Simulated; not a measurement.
(210) slab cut from the bulk of AlP, 15 Å of vacuum:

```xyz
20
Lattice="5.4703 0.0000 0.0000 -2.7352 6.1160 0.0000 0.0000 0.0000 26.6205" Properties=species:S:1:pos:R:3 pbc="T T T"
P    -1.3676    4.2812    7.5000
Al    2.7352    2.4464    8.1116
P     4.1028    0.6116    8.7232
Al    0.0000    4.8928    9.3348
P     1.3676    3.0580    9.9464
Al    0.0000    1.2232   10.5580
P    -1.3676    5.5044   11.1696
Al    2.7352    3.6696   11.7812
P     4.1028    1.8348   12.3928
Al    2.7352    0.0000   13.0044
P     1.3676    4.2812   13.6160
Al    0.0000    2.4464   14.2276
P     1.3676    0.6116   14.8392
Al    2.7352    4.8928   15.4508
P    -1.3676    3.0580   16.0624
Al    2.7352    1.2232   16.6740
P     1.3676    5.5044   17.2857
Al    0.0000    3.6696   17.8973
P     1.3676    1.8348   18.5089
Al    0.0000    0.0000   19.1205
```

Level of theory: DFT PBEsol, scalar-relativistic, plane waves, PAW. Plane waves to 420 eV, a k mesh through Γ of 6×5×1 on the computed 20-atom cell and Gaussian smearing (0.05 eV); no spin polarisation. The cell repeats along c with a dipole correction in the vacuum.

This base run converges in 12 iterations with a largest force of 1.967 eV/Å and a work function of 4.58 eV on the top face.

One setting at a time is then changed, some of them on purpose to poor values; changes count from the base run, energies are extrapolated to zero smearing, γ keeps the base's bulk energy, atoms stay where they are, and risky runs are capped at 50 to 100 iterations.

Problem. What does each change do? k mesh 6×5×3; field of 0.1 V/Å along c; field of 1.5 V/Å along c; no dipole correction, vacuum of 8 Å; no preconditioner, β = 0.7; at most 2 SCF iterations; cutoff 550 eV; occupations fermi-dirac 0.3 eV.

Solution.
```tsv
change	outcome	SCF iterations	ΔE (meV/atom)	Δγ (J/m²)	Δφ top (eV)	largest force (eV/Å)	largest change of a force (eV/Å)
k mesh 6×5×3	converged	12	0.0	0.000	0.00	1.967	0.000
field of 0.1 V/Å along c	converged with warnings	20	-1.2			1.977	0.016
field of 1.5 V/Å along c	converged with warnings	21	-152.4			2.039	0.293
no dipole correction, vacuum of 8 Å	converged	14	-0.3	-0.002		1.978	0.018
no preconditioner, β = 0.7	converged	14	0.0	0.000	0.00	1.967	0.000
at most 2 SCF iterations	not converged	2					
cutoff 550 eV	converged	12	-0.4		0.00	1.968	0.000
occupations fermi-dirac 0.3 eV	converged	9	-5.4	-0.026	-0.04	1.753	0.290
```

In some of the runs (field 1.5) charge leaks into the vacuum, so their work functions can be off.

Cost: 9 runs of about 17 core-minutes in all, on Intel Xeon Platinum 8559C (Emerald Rapids) (shared hosts).